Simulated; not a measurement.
CuO:

```xyz
4
Lattice="0.0000 -2.1166 -2.1166 -2.1166 0.0000 -2.1166 2.1166 2.1166 -4.2331" Properties=species:S:1:pos:R:3 pbc="T T T"
Cu    0.0233   -0.0336   -4.1419
Cu    0.0233    2.0829   -6.2584
O    -0.0233    0.0336   -6.4409
O    -0.0233    0.0336   -2.2078
```

The cell comes from a database or a generator and needn't be the stable form of this composition.

The cell isn't the ideal one: all O atoms moved 0.2 Å in one direction.

- Program: an electronic-structure code
- Task: relaxation of cell and atoms
- Functional: PBE
- Potentials or basis: JTH PAW
- Cutoff: 1380 eV (not typed: the program's choice for these potentials)
- k mesh: 10 × 10 × 6
- Occupations: fermi-dirac, width 0.05 eV
- Spin: no spin polarisation

At the start: volume 9.48 Å³/atom.

Task: How do energy, volume and symmetry change on relaxing?

Result: It ends after 6 steps and the volume is 9.57 Å³/atom (+0.9 %); space group Fm-3m (No. 225, to 0.05 Å).

The path:
| step | energy change (eV) | largest force (eV/Å) | volume (Å³) |
| --- | --- | --- | --- |
| 1 | 0.0000 | 1.2122 | 37.93 |
| 2 | -0.0769 | 0.9650 | 38.25 |
| 3 | -0.2345 | 0.0125 | 38.26 |
| 4 | -0.2347 | 0.0055 | 38.27 |
| 5 | -0.2349 | 0.0001 | 38.27 |
| 6 | -0.2350 | 0.0001 | 38.27 |

Final structure:
```yaml
crystal:
  lattice:
    - [0.00039, -2.12492, -2.11892]
    - [-2.12387, 0.00011, -2.11864]
    - [2.12575, 2.12596, -4.23927]
  atoms:
    - { symbol: Cu, position: [0.50000, 0.50000, 0.50000] }
    - { symbol: Cu, position: [0.00000, 0.00000, 0.00000] }
    - { symbol: O, position: [0.75000, 0.75000, 0.75000] }
    - { symbol: O, position: [0.25000, 0.25000, 0.25000] }
```

Caveat: the plane-wave basis is chosen anew once the cell has moved, so the energies of steps on either side of that aren't comparable; the run has no spin polarisation.

The PBE cell relaxation behind this (4 atoms in its input) took 6.9 min of wall time on 2 threads of Arm Neoverse V2, with a peak memory of 1.6 GiB. Command: `dft run input.yaml --threads 2 --pin off --max-ram 5632MiB --backend cpu --events-out ev --progress --plain --runs-dir out`. The host was shared with other jobs. The program was a development build.
